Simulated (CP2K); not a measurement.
BW under changes of volume

One of the cells (10.376 Å³/atom); the others are scaled copies at fixed shape and fractional positions:

```
CELL_PARAMETERS angstrom
4.52618 0.00000 0.00000
-3.42182 2.96268 0.00000
0.00000 0.00000 3.09513
ATOMIC_POSITIONS crystal
W 0.14461 0.85539 0.25000
W 0.85539 0.14461 0.75000
B 0.43898 0.56102 0.25000
B 0.56102 0.43898 0.75000
```

The cell comes from a database or a generator and needn't be the stable form of this composition.

| Item | Value |
| --- | --- |
| Program | CP2K 2026.2 |
| Functional | PBE |
| Potentials or basis | POTENTIAL_UZH W GTH-PBE-q14, B GTH-PBE-q3; TZVP-MOLOPT-PBE-GTH basis |
| Density cutoff | 6123 eV |
| k mesh | 9 × 9 × 9 |
| Occupations | fermi-dirac, width 0.05 eV |
| Spin | no spin polarisation |

```tsv
volume (Å³/atom)	energy over the lowest point (meV/atom)	pressure (GPa)	largest force (eV/Å)
9.754	?	?	?
9.961	22.51	16.7	0.155
10.169	6.25	8.6	0.093
10.376	0.00	1.2	0.034
10.584	2.78	-5.4	0.020
10.791	13.71	-11.3	0.072
10.999	31.99	-16.7	0.120
```

**Question.** What does the run at 9.754 Å³/atom give?

**Answer.** Energy over the lowest point 49.88 meV/atom; pressure 25.7 GPa; largest force 0.222 eV/Å.

Worked out: A Birch-Murnaghan fit of order 3 (a polynomial in V^(-2/3)) to the other rows has its minimum at 10.41 Å³/atom with B0 = V·E''(V) = 343 GPa and B' = 4.2 at fixed shape and positions, which overstates the stiffness. It gives 49.79 meV/atom at 9.754 Å³/atom, against the run's 49.88, and -dE/dV = 25.7 GPa, against 25.7.

Energies are extrapolated to zero smearing.

Caveats: the basis of atomic orbitals isn't converged, which shifts pressures, moduli and gaps.

Run times: 7 timed runs behind this (PBE single point; inputs of 4 atoms) needed 5 to 6.3 min of wall time each (median 5.6 min), on one thread of Intel Xeon Platinum 8259CL (Skylake/Cascade Lake). Launch command: `OMP_NUM_THREADS=1 cp2k.psmp -i bw_eos.inp -o bw_eos.out`. The hosts were shared, so the times are rough.
